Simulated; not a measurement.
## From three elastic constants to directional properties of HgS

Computed with DFT PBEsol, scalar-relativistic, plane waves, PAW. Settings: 420 eV plane-wave cutoff, Γ-centred 14×14×14 mesh, Fermi-Dirac smearing of 0.15 eV. No spin polarisation.

Relaxed structure:
```cif
data_structure
_symmetry_space_group_name_H-M 'Fm-3m'
_symmetry_Int_Tables_number 225
_cell_length_a 5.4549
_cell_length_b 5.4549
_cell_length_c 5.4549
_cell_angle_alpha 90.000
_cell_angle_beta 90.000
_cell_angle_gamma 90.000
_cell_volume 162.31
loop_
_atom_site_label
_atom_site_type_symbol
_atom_site_symmetry_multiplicity
_atom_site_Wyckoff_symbol
_atom_site_fract_x
_atom_site_fract_y
_atom_site_fract_z
_atom_site_occupancy
Hg1 Hg 4 a 0.00000 0.00000 0.00000 1
S1 S 4 b 0.50000 0.00000 0.00000 1
```

In a metal, frequencies and elastic constants depend on the k mesh and the smearing, soft modes and shear constants most. Spin–orbit coupling is left out, which matters for heavy elements. A semilocal functional can close a gap that the real compound has.

With ions relaxed, on the cubic axes: C11 = 111.6, C12 = 66.0, C44 = 24.3 GPa. The density is 9.521 g/cm³. Zone-centre modes weren't checked beside this run.

Q: Is the crystal stable against strain, and how anisotropic is it?

A: Born's conditions hold: C11 + 2C12 = 243.6, C11 − C12 = 45.6 and C44 = 24.3 GPa are all positive. B = (C11 + 2C12)/3 = 81.2 GPa. The two shear moduli are C44 and C′ = (C11 − C12)/2 = 22.8 GPa, so Zener's ratio is A = C44/C′ = 1.06: nearly isotropic. The Cauchy pressure C12 − C44 is 41.7 GPa; it would vanish for pair forces between atoms on inversion centres at zero pressure, and a positive value is usual with metallic or many-body binding.

Q: Give the sound speeds along the three symmetry directions.

A: The Christoffel equation gives ρv² for each branch:
```
direction branch                    ρv²    GPa v (m/s)
    [100]              L                    C11  111.6     3424
    [100]         T (×2) C44   24.3     1597
    [110]              L   (C11 + C12 + 2C44)/2  113.1     3446
    [110]   T, u ∥ [001]                    C44   24.3     1597
    [110]  T, u ∥ [1-10]          (C11 − C12)/2   22.8     1548
    [111]              L  (C11 + 2C12 + 4C44)/3  113.6     3454
    [111]         T (×2) (C11 − C12 + C44)/3   23.3     1564
```

Q: How does Young's modulus depend on direction?

A: Inverting gives S11 = 15.982, S12 = -5.938, S44 = 41.186 TPa⁻¹. Along a unit vector (l, m, n), 1/E = S11 − 2(S11 − S12 − S44/2)(l²m² + m²n² + n²l²), where the last bracket is 0, 1/4 and 1/3 for [100], [110] and [111]: E = 63, 65 and 66 GPa. With A > 1 the body diagonal is stiffest. For a film on (001), the biaxial modulus is C11 + C12 − 2C12²/C11 = 100 GPa and the normal strain is −2C12/C11 = -1.18 times the in-plane one.

This rock-salt form isn't the usual stable structure of the compound.

Cost: 1 run of about 0.74 core-minutes, on Intel Xeon Platinum 8559C (Emerald Rapids) (shared hosts).